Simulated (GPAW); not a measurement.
Set up this calculation in GPAW 26.7.0, as an ASE script.

| Quantity | Value |
| --- | --- |
| Task | single point |
| Functional | PBE |
| Potentials or basis | GPAW PAW data sets (gpaw-data 1.2.1) |
| Cutoff | 600 eV |
| Basis | pw |
| k mesh | 8 × 8 × 8 |
| Occupations | gaussian, width 0.02 eV |
| Spin | no spin polarisation |
| Maxiter | 150 |

AlAs:

```
As Al
1.0
     0.00000    2.83040    2.83040
     2.83040    0.00000    2.83040
     2.83040    2.83040    0.00000
As Al
1 1
Direct
  0.75000 0.75000 0.75000
  0.00000 0.00000 0.00000
```

These files were run (other wordings do the same):

run.py

```python
from ase import Atoms
from ase.dft.bandgap import bandgap
from ase.io import write
from ase.units import GPa
from gpaw import GPAW, PW

atoms = Atoms(['As', 'Al'],
              cell=[[0.0, 2.8304, 2.8304],
                    [2.8304, 0.0, 2.8304],
                    [2.8304, 2.8304, 0.0]],
              scaled_positions=[[0.75, 0.75, 0.75],
                                [0.0, 0.0, 0.0]],
              pbc=True)

calc = GPAW(mode=PW(600),
            xc='PBE',
            kpts={'size': (8, 8, 8), 'gamma': True},
            occupations={'name': 'methfessel-paxton', 'order': 0, 'width': 0.02},
            nbands=11,
            convergence={'density': 1e-05, 'energy': 1e-05},
            maxiter=150,
            txt='gpaw.txt')
atoms.calc = calc
energy = atoms.get_potential_energy()
forces = atoms.get_forces()
stress = atoms.get_stress()
calc.write('gs.gpw')
write('result.traj', atoms)
print(f'Energy: {energy:.6f} eV')
print('Forces (eV/A):')
print(forces.round(4))
print('Stress (GPa):', (stress / GPa).round(3))
print('Fermi level:', round(calc.get_fermi_level(), 4), 'eV')
print(f'Gap: {bandgap(calc)[0]:.4f} eV, direct: {bandgap(calc, direct=True)[0]:.4f} eV')
```

Potentials or basis: GPAW PAW data sets (gpaw-data 1.2.1), pw.

Launch:

```sh
$ OMP_NUM_THREADS=1 python run.py
```

Results of the run:

```
Pressure               : 2.9 GPa
Band gap on the k mesh : 1.43 eV, indirect (least direct gap 2.06 eV)
```

It took 10 s on 1 thread of Arm Neoverse V1, with other jobs on the host, peak memory 0.15 GiB.
